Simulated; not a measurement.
CrSiTe3: the effect of functional

The system is CrSiTe3.

```
Te Cr Si
1.0
     3.41526    1.97180    7.25768
    -3.41526    1.97180    7.25768
     0.00000   -3.94360    7.25768
Te Cr Si
6 2 2
Direct
  0.43975 0.07765 0.72118
  0.07765 0.72118 0.43975
  0.72118 0.43975 0.07765
  0.27882 0.56025 0.92235
  0.92235 0.27882 0.56025
  0.56025 0.92235 0.27882
  0.66619 0.66619 0.66619
  0.33381 0.33381 0.33381
  0.05220 0.05220 0.05220
  0.94780 0.94780 0.94780
```

The cell is a database's computed one.

Alike in all runs:

* Program: an electronic-structure code
* Task: band structure
* Potentials or basis: all-electron LAPW, scalar-relativistic
* Cutoff: 228 eV (chosen from the basis error)
* Basis error allowed: 0.002 eV/atom
* k mesh: 5 × 5 × 5
* Occupations: fermi-dirac, width 0.05 eV
* Spin: collinear spin, ferromagnetic start
* Starting moments: [0.0, 0.0, 0.0, 0.0, 0.0, 0.0, 3.0, 3.0, 0.0, 0.0] μB

| functional | gap on the mesh (eV) | pressure (GPa) | largest force (eV/Å) |
| --- | --- | --- | --- |
| LDA | 0.48 | -3.6 | 0.46 |
| PBEsol | 0.51 | -2.0 | 0.34 |
| r2SCAN | ? | ? | ? |

Q: What does the run with functional r2SCAN give?

A: gap on the mesh 0.70 eV; pressure 0.0 GPa; largest force 0.03 eV/Å.

Caveats: spin-orbit coupling is left out, which moves the levels of the heavy elements; only a ferromagnetic start was run, and an antiferromagnetic order may lie lower in energy.

A k mesh can miss the band edges.

Runs at the PBE level aren't shown here.

Wall times with 10 atoms in the input: PBEsol band structure, 43 s; LDA band structure, 47 s; r2SCAN band structure, 51 s. They ran on 8 threads of Intel Xeon 6975P-C (Granite Rapids). Launch command: `dft run input.yaml --threads 8 --pin off --max-ram 28672MiB --backend cpu --events-out ev --progress --plain --runs-dir out`. This isn't a like-for-like benchmark. The hosts were shared, so the times are rough. The program was a development build.
